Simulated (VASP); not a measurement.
# Plane-wave cutoff (eV) for one kind of calculation, energy against forces

VASP 6.6.1, self-consistent run with LDA. Wanted: energy within 2 meV/atom; forces within 0.01 eV/Å.

Each entry is the loosest tested value from which on all tighter ones lie within half of the tolerance of the tightest run of that material's series.

In 7 of the 9 materials the energy asks for a tighter value than the forces, in 1 it is the other way round, and in 1 both need the same.

| Material | Energy: plane-wave cutoff (eV) | Forces: plane-wave cutoff (eV) |
|---|---|---|
| KI (P4mm) | 260 | ≤ 210 |
| TlBr (P4mm) | 310 | ≤ 190 |
| PbSe (I4mm) | 310 | ≤ 190 |
| ZnSe (Imm2) | 320 | ≤ 220 |
| ZrS₂ (P3m1) | 340 | 390 |
| Hg (P2_1/m) | 410 | 240 |
| NaH (P4mm) | 460 | ≤ 210 |
| RuS₂ (P1) | 550 | 550 |
| BP (Imm2) | 560 | 320 |

A ≤ means that even the loosest run tried was enough; a > means that the value before the tightest run was still off, so the need isn't settled.

## The tuned input of one series: NaH (P4mm), self-consistent run

LDA; PAW potentials Na_pv, H (LDA set).

INCAR:
```
GGA      = CA             # functional
ISMEAR   = 0              # smearing method
SIGMA    = 0.03           # smearing width, eV
LWAVE    = False          # write WAVECAR
LCHARG   = False          # write CHGCAR
ISIF     = 2              # what is computed and relaxed
PREC     = Normal         # precision mode
LASPH    = True           # aspherical terms in the spheres
LREAL    = False          # projectors in reciprocal space
ALGO     = Normal         # electronic algorithm
EDIFF    = 0.001          # SCF threshold, eV
NELM     = 120            # most SCF steps
GGA_COMPAT= False        
ENCUT    = 460            # plane-wave cutoff, eV
EFERMI   = MIDGAP       
NBANDS   = 5              # bands
ADDGRID  = False         
```

KPOINTS:
```
Automatic mesh
0
Gamma
  8 8 8
  0 0 0
```

POSCAR:
```
NaH
1.0
    2.9551240000      0.0000000000      0.0000000000
    0.0000000000      2.9551240000      0.0000000000
    0.0000000000      0.0000000000      2.9255727600
Na H
1 1
Direct
    0.0000000000      0.0000000000      0.0000000000
    0.5000000000      0.5000000000      0.5169197600
```

Commands:
```
cat potpaw_LDA.64/Na_pv/POTCAR potpaw_LDA.64/H/POTCAR > POTCAR
mpirun -np 1 vasp_std > vasp.out
```

Space groups are those of the cells as run; some cells were distorted on purpose.

Timing: 9 timed runs behind this (LDA relaxation; inputs of 2 to 12 atoms) took 5.1 to 51 min of wall time each (median 13 min), on 1 to 8 MPI ranks of various AMD EPYC and Intel Xeon processors. The hosts were shared with other jobs.
